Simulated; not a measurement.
**GaFe2 under changes of volume**

One of the cells (12.880 Å³/atom); the others are scaled copies at fixed shape and fractional positions:

```
Ga Fe
1.0
     2.65302    0.00000    0.00000
    -1.32651    2.29758    0.00000
     0.00000    0.00000    6.33909
Ga Fe
1 2
Direct
  0.00000 0.00000 0.00000
  0.66667 0.33333 0.33344
  0.33333 0.66667 0.66656
```

The cell comes from a database or a generator and needn't be the stable form of this composition.

- Program: an electronic-structure code
- Functional: PBE
- Potentials or basis: built-in PAW
- Cutoff: 420 eV (not typed: the program's choice for these potentials)
- k mesh: 11 × 11 × 4
- Occupations: fermi-dirac, width 0.05 eV
- Spin: collinear spin, ferromagnetic start
- Starting moments: [0.0, 3.0, 3.0] μB

```csv
volume (Å³/atom),energy over the lowest point (meV/atom),pressure (GPa),moment (μB per cell),largest force (eV/Å)
12.107,16.54,8.0,4.37,0.017
12.365,?,?,?,?
12.622,0.83,1.9,4.58,0.013
12.880,0.00,-0.6,4.69,0.016
13.138,2.81,-2.6,4.82,0.011
13.395,8.57,-4.4,4.95,0.002
13.653,16.97,-6.0,5.07,0.019
```

Q: What does the run at 12.365 Å³/atom give?

A: Energy over the lowest point 6.06 meV/atom; pressure 4.8 GPa; moment 4.48 μB per cell; largest force 0.003 eV/Å.

Worked out: A Birch-Murnaghan fit of order 3 (a polynomial in V^(-2/3)) to the other rows has its minimum at 12.81 Å³/atom with B0 = V·E''(V) = 119 GPa (rough, since the energies scatter) at fixed shape and positions, which overstates the stiffness. It gives 6.08 meV/atom at 12.365 Å³/atom, against the run's 6.06, and -dE/dV = 4.8 GPa, against 4.8. A parabola through the other rows of the moment, of slope 0.413 μB per Å³/atom there, gives 4.47 μB, against the run's 4.48.

Energies are extrapolated to zero smearing.

Run times: 7 timed runs behind this (PBE single point; inputs of 3 atoms) took 12 to 15 s of wall time each (median 13 s), on 2 threads of Intel Xeon at 2.5 GHz (Skylake/Cascade Lake). Launch command: `dft run input.yaml --threads 2 --pin off --max-ram 5120MiB --backend cpu --events-out ev --progress --plain --runs-dir out`. The hosts were shared, so the times are rough. The program was a development build.
